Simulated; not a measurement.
Runs of the program on HfSiSe. It takes space group P4/nmm (No. 129, tetragonal). Conventional cell: a = 3.630 Å, b = 3.630 Å, c = 8.320 Å, α = 90.00°, β = 90.00°, γ = 90.00°. Hf (site symmetry 4mm) has 5 Se at 2.77 to 2.96 Å and 4 Si at 2.82 Å as nearest neighbours. Around Se (site symmetry 4mm) lie 5 Hf at 2.77 to 2.96 Å. Si (site symmetry -4m2) has 4 Si at 2.57 Å and 4 Hf at 2.82 Å as nearest neighbours.

```tsv
level	cutoff (eV)	gap on the mesh (eV)	pressure (GPa)	relaxed volume (Å³/atom)	largest force (eV/Å)
r2SCAN	500	none	0.0	19.40	-
revPBE	420	none	0.0	25.55	-
LDA	420	none	0.0	17.17	-
PBEsol	420	none	0.0	17.57	-
BLYP	420	none	0.0	(b)	-
RPBE	420	none	0.0	24.95	0.01
PBE	420	none	0.0	(a)	0.01
```

Alike in all rows: task relaxation of cell and atoms; potentials or basis built-in PAW; no spin polarisation; cell relaxed; k mesh 7 × 7 × 4; smearing fermi-dirac 0.05 eV.

**Question.** Fill in the values left out.

**Answer.** (a) 18.31; (b) 29.16.

Caveats: the plane-wave basis is chosen anew once the cell has moved, so the energies of steps on either side of that aren't comparable; the PAW data sets come from PBE, with cores solved anew for the run's functional, which leaves a small shift of forces and pressure (some runs); the volume moved by over 15 % (some runs); this functional lacks dispersion, which binds the layers, so the pressure and a relaxed spacing across them are unreliable, and here the layers came unbound (some runs).

A k mesh can miss the band edges, and the runs leave out spin-orbit coupling on Hf, Se.

A gap of «none» marks a metal or a gap under the smearing width.

Wall time of the runs with 6 atoms in the input: PBEsol cell relaxation, 37 s; LDA cell relaxation, 51 s; PBE cell relaxation, 54 s; RPBE cell relaxation, 2.4 min; r2SCAN cell relaxation, 2.7 min; revPBE cell relaxation, 3.3 min; BLYP cell relaxation, 3.4 min. They ran on 2 threads of Intel Xeon 6975P-C (Granite Rapids). Each time covers all that its run computed. The hosts were shared, so the times are rough. The program was a development build.
